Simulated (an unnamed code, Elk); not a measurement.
## Do two all-electron codes agree on Si?

```xyz
2
Lattice="0.0000 2.7155 2.7155 2.7155 0.0000 2.7155 2.7155 2.7155 0.0000" Properties=species:S:1:pos:R:3 pbc="T T T"
Si    2.7155    2.7155    2.7155
Si    4.0732    4.0732    4.0732
```

Atoms are numbered in the order listed.

Conventional cell: a = 5.431 Å, b = 5.431 Å, c = 5.431 Å, α = 90.00°, β = 90.00°, γ = 90.00°. Si (atom 1) has 4 Si at 2.35 Å as nearest neighbours.

Structure: COD 9011998, as refined from experiment and not relaxed.

All numbers are computed: DFT, PBE, all-electron LAPW, scalar-relativistic (unnamed code); DFT, PBE, all-electron APW+lo, Dirac cores, scalar-relativistic bands (Elk 11.2.3 with local patches).

For LAPW: a Γ-centred 11×11×11 k mesh, Fermi–Dirac smearing of 0.08 eV, basis error target 0.25 meV/atom, no spin polarisation. Elk uses a Γ-centred 9×9×9 k mesh, Fermi–Dirac smearing of 0.0272 eV, R·Kmax = 8 on the mean sphere radius, lmax = 10; local orbitals for empty d or f shells were added to the species files.

Levels are in eV from the valence-band top of each run, named by the unnamed code's filling and matched by band index.

```
                                         quantity  unnamed    Elk  difference
                                    band gap (eV)   0.579   0.575      -0.004
third level below zero at L (0.500, 0.500, 0.500)  -6.968  -6.968       0.000
  highest filled level at L (0.500, 0.500, 0.500)  -1.199  -1.200      -0.001
    lowest empty level at L (0.500, 0.500, 0.500)   1.535   1.534      -0.001
third level below zero at U (0.625, 0.250, 0.625)  -7.227  -7.229      -0.002
  highest filled level at U (0.625, 0.250, 0.625)  -2.425  -2.425       0.000
    lowest empty level at U (0.625, 0.250, 0.625)   1.206   1.207      +0.001
    lowest empty level at Γ (0.000, 0.000, 0.000)   2.562   2.559      -0.003
```

(1) How closely do the listed levels (all under 8 eV) agree, and where least?

Results:

(1) On average within 1 meV; the largest difference is 3 meV, for the lowest empty level at Γ (0.000, 0.000, 0.000). Mesh, smearing or basis can differ between the runs, so the differences give a measure of numerical error and don't rank the programs.

Wall times with 2 atoms in the input: unnamed code, 7 s on one thread (processor not recorded). Some hosts were shared, so the times are rough. The unnamed code was a development build.
